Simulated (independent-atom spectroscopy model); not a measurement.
Simulated for a thin specimen: atoms × partial cross section (first Born approximation, Dirac-Hartree-Slater continuum), single scattering, no white lines or giant resonances. Listed are K, p, d and f edges from 35 to 3200 eV; where a pair is split by more than 0.35 of the window only the lower edge is given, and overlap of windows is ignored. Conditions: 80 keV beam, collection semi-angle 20 mrad, window 100 eV.

Q: Which composition gives this spectrum?

```csv
edge (eV),relative intensity
66,39.8
200,100.0
853,2.1
2822,0.035
```

In this model the signal per atom, relative to the largest, is 0.797 for the peak at 66, 1.00 for the peak at 200.

A. Ni₃Cl₄
B. Ni₃Cl₂
C. Ni₃Cl
D. NiCl₂

A: D. Assignments: 66 Ni M2,3, 200 Cl L2,3, 853 Ni L2,3, 2822 Cl K. Intensity over signal per atom gives Ni 39.8/0.797 ≈ 50, Cl 100.0/1.00 ≈ 100, in the ratio 1 : 2.
